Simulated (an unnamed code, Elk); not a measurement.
Density of states of YHg

```cif
data_structure
_symmetry_space_group_name_H-M 'Pm-3m'
_symmetry_Int_Tables_number 221
_cell_length_a 3.6820
_cell_length_b 3.6820
_cell_length_c 3.6820
_cell_angle_alpha 90.000
_cell_angle_beta 90.000
_cell_angle_gamma 90.000
_cell_volume 49.92
loop_
_atom_site_label
_atom_site_type_symbol
_atom_site_symmetry_multiplicity
_atom_site_Wyckoff_symbol
_atom_site_fract_x
_atom_site_fract_y
_atom_site_fract_z
_atom_site_occupancy
Y1 Y 1 b 0.50000 0.50000 0.50000 1
Hg1 Hg 1 a 0.00000 0.00000 0.00000 1
```

The runs use the primitive cell with vectors (3.682, 0.000, 0.000), (0.000, 3.682, 0.000), (0.000, 0.000, 3.682) Å, to which the k mesh refers.

The cell is COD entry 1523310, as deposited and not checked against the literature; nothing was relaxed.

Spin polarisation is left out, and whether a magnetic state lies lower isn't shown here.

Spin–orbit coupling is left out, though it moves levels of the heavy atoms by tenths of an eV or more.

All numbers below come from Elk 11.2.3 with local patches, DFT, PBE, all-electron APW+lo, Dirac cores, scalar-relativistic bands.

Sampling and basis: a Γ-centred 8×8×8 k mesh, Fermi–Dirac smearing of 0.0816 eV, R·Kmax = 8 on the mean sphere radius, lmax = 10, no spin polarisation; the unnamed code's LAPW agrees with Elk's plain run of this crystal in finding no gap (where the two part, Elk's levels and gaps are left out).

Which of the resolved shells contributes most within 0.3 eV of the Fermi level?

Y d, with 36 % of all states there; Hg p follows with 11 %.

Where is the centre of the filled Hg d states between -15 eV and the top of the filled states?

-7.25 eV from the Fermi level.

Tabulate the density of states.

States per eV and cell, averaged over 0.6 eV, from -8.4 to 5.9 eV, with energies (bin centres) from the Fermi level; empty bins are left out. The partial columns, the largest 3 alone, are parts inside the muffin-tin spheres by angular momentum, or the part between the spheres (interstitial), summed over atoms of an element.
```
E (eV)  total  Hg d  interstitial   Y d
  -8.2   0.03  0.02          0.01  0.00
  -7.6   9.54  8.49          0.77  0.06
  -7.1   7.69  6.99          0.49  0.04
  -6.5   0.66  0.36          0.14  0.00
  -5.9   0.50  0.05          0.19  0.01
  -5.3   0.90  0.09          0.31  0.03
  -4.8   0.99  0.09          0.32  0.06
  -4.2   0.33  0.02          0.11  0.03
  -3.6   0.10  0.00          0.04  0.01
  -3.0   0.15  0.00          0.08  0.01
  -2.4   0.34  0.01          0.18  0.03
  -1.9   0.91  0.03          0.47  0.13
  -1.3   1.67  0.05          0.83  0.29
  -0.7   1.12  0.04          0.53  0.24
  -0.1   1.85  0.08          0.84  0.59
   0.5   1.18  0.05          0.50  0.49
   1.0   2.30  0.07          0.91  1.04
   1.6   2.17  0.07          0.80  0.97
   2.2   1.54  0.06          0.54  0.67
   2.8   2.15  0.12          0.66  1.19
   3.3   1.77  0.09          0.48  1.11
   3.9   0.91  0.04          0.27  0.44
   4.5   2.06  0.04          0.50  1.14
   5.1   1.42  0.03          0.32  0.85
   5.7   1.55  0.04          0.39  0.75
```

Wall times with 2 atoms in the input: unnamed code, 38 s on one thread (processor not recorded). The unnamed code was a development build.
